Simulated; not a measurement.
The system is TlBr.

```
Tl Br
1.0
     3.98000    0.00000    0.00000
     0.00000    3.98000    0.00000
     0.00000    0.00000    3.98000
Tl Br
1 1
Cartesian
  0.0000 0.0000 0.0000
  1.9900 1.9900 1.9900
```

| Item | Value |
| --- | --- |
| Program | unnamed code |
| Task | relaxation of cell and atoms |
| Functional | RPBE |
| Dispersion | D3(BJ) |
| Potentials or basis | built-in PAW |
| Cutoff | 420 eV (not typed: the program's choice for these potentials) |
| k mesh | 7 × 7 × 7 |
| Occupations | fermi-dirac, width 0.05 eV |
| Spin | no spin polarisation |

At the start: volume 31.52 Å³/atom.

Task: How do energy, volume and symmetry change on relaxing?

Result: It ends after 6 steps and the volume is 23.32 Å³/atom (-26.0 %); space group Pm-3m (No. 221, to 0.05 Å).

Step by step:
```tsv
step	energy change (eV)	largest force (eV/Å)	volume (Å³)
1	0.0000	0.0000	63.04
2	-0.3955	0.0000	54.34
3	-0.5724	0.0000	46.41
4	-0.5725	0.0000	46.73
5	-0.5726	0.0000	46.64
6	-0.5706	0.0000	46.64
```

Final structure:
```
Tl Br
1.0
     3.59957    0.00000    0.00000
     0.00000    3.59957    0.00000
     0.00000    0.00000    3.59957
Tl Br
1 1
Direct
  0.00000 0.00000 0.00000
  0.50000 0.50000 0.50000
```

Caveat: the volume moved by over 15 %; the plane-wave basis is chosen anew once the cell has moved, so the energies of steps on either side of that aren't comparable; the volume moved by -26 % from the deposited cell, more than functionals usually miss; the PAW data sets come from PBE, with cores solved anew for the run's functional, which leaves a small shift of forces and pressure.

The RPBE+D3(BJ) cell relaxation behind this (2 atoms in its input) took 7.5 s of wall time on 2 threads of Intel Xeon at 2.5 GHz (Skylake/Cascade Lake), with a peak memory of 0.34 GiB. Command: `dft run input.yaml --threads 2 --pin off --max-ram 5632MiB --backend cpu --events-out ev --progress --plain --runs-dir out`. The host was shared, so the time is rough. The program was a development build.
